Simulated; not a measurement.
**LaTaTiO6, one structure, two calculations**

Cell: a Materials Project structure (computed, not necessarily an observed phase), taken as it stands.

Space group C2 (No. 5); a = 11.3142, b = 8.9144, c = 5.3081 Å, β = 114.90°.

| site | Wyckoff | site symmetry | x | y | z |
| --- | --- | --- | --- | --- | --- |
| La1 | 2b | 2 | 0.5000 | 0.6946 | 0.5000 |
| La2 | 2a | 2 | 0.5000 | 0.3047 | 0.0000 |
| Ti | 4c | 1 | 0.2647 | 0.9177 | 0.7990 |
| Ta | 4c | 1 | 0.7346 | 0.0814 | 0.7005 |
| O7 | 4c | 1 | 0.6452 | 0.7576 | 0.2811 |
| O9 | 4c | 1 | 0.3568 | 0.2460 | 0.2194 |
| O11 | 4c | 1 | 0.1415 | 0.0429 | 0.8962 |
| O13 | 4c | 1 | 0.8586 | 0.9562 | 0.6021 |
| O15 | 4c | 1 | 0.3586 | 0.9185 | 0.2059 |
| O17 | 4c | 1 | 0.6415 | 0.0799 | 0.2901 |

One atom of each set is listed; the run and its k-mesh use a cell of 18 atoms with edges of 7.20, 7.20, 5.31 Å.

First run. Method: Kohn–Sham DFT, PBE, plane waves and PAW, scalar-relativistic, 420 eV cutoff, Γ-centred 4×4×5 k-points, Fermi–Dirac smearing 0.02 eV.

| site | V_zz (10²¹ V/m²) | η |
| --- | --- | --- |
| La1 | -5.10 | 0.45 |
| La2 | -8.14 | 0.33 |
| Ti | -2.35 | 0.48 |
| Ta | -11.76 | 0.98 |
| O7 | 0.97 | 0.58 |
| O9 | 1.53 | 0.72 |
| O11 | 0.71 | 0.80 |
| O13 | -1.02 | 0.82 |
| O15 | 1.59 | 0.48 |
| O17 | 1.73 | 0.28 |

Second run. The same atoms and settings, except that the functional is r2SCAN and the cutoff is 500 eV.

Task: Given the first result, estimate the second.

Result: 

```tsv
site	V_zz	η	change of V_zz
La1	-5.25	0.43	-0.15
La2	-8.26	0.32	-0.12
Ti	-2.33	0.48	+0.02
Ta	11.89	1.00	–
O7	0.88	0.84	-0.09
O9	1.48	0.72	-0.05
O11	0.69	0.90	-0.02
O13	-0.88	0.98	+0.14
O15	1.47	0.53	-0.12
O17	1.62	0.29	-0.11
```

The largest change of V_zz along a kept axis is on La1, from -5.10 to -5.25. In per cent, |V_zz| changes by +1 to +3 on La, -1 on Ti, -13 to -3 on O (all sites that start above 0.5, bar those whose gradient vanishes or changes sign or whose main axis turns by over 40°). Where |V_zz| stays above 0.1 and the axes keep their order, η moves most on O7, from 0.58 to 0.84. On Ta the largest principal value lies along another axis in the second run, so the two V_zz can't be compared directly.

Without spin–orbit coupling the gradients at and beside Ta can be off by some per cent, at some sites by more. With these PAW files V_zz is typically within 2 to 3 % of all-electron values, but misses above 10 % occur on Ta.
For the second run: At this cell the principal stresses reach 5 GPa in size with r2SCAN, which can matter for small gradients. The largest force is 0.5 eV/Å, so the atoms aren't at the calculated equilibrium and relaxing them would move these values.

Time and hardware: of two timed runs behind this (inputs of 18 atoms), the shorter needed 84 s of wall time and the longer 2.7 min, on one thread of Intel Xeon Platinum 8259CL (Skylake/Cascade Lake). Launch command: `dft run input.yaml --threads 1 --pin off --max-ram 2560MiB --backend cpu --events-out ev --progress --plain --runs-dir out`. The hosts were shared with other jobs. The program was a development build.
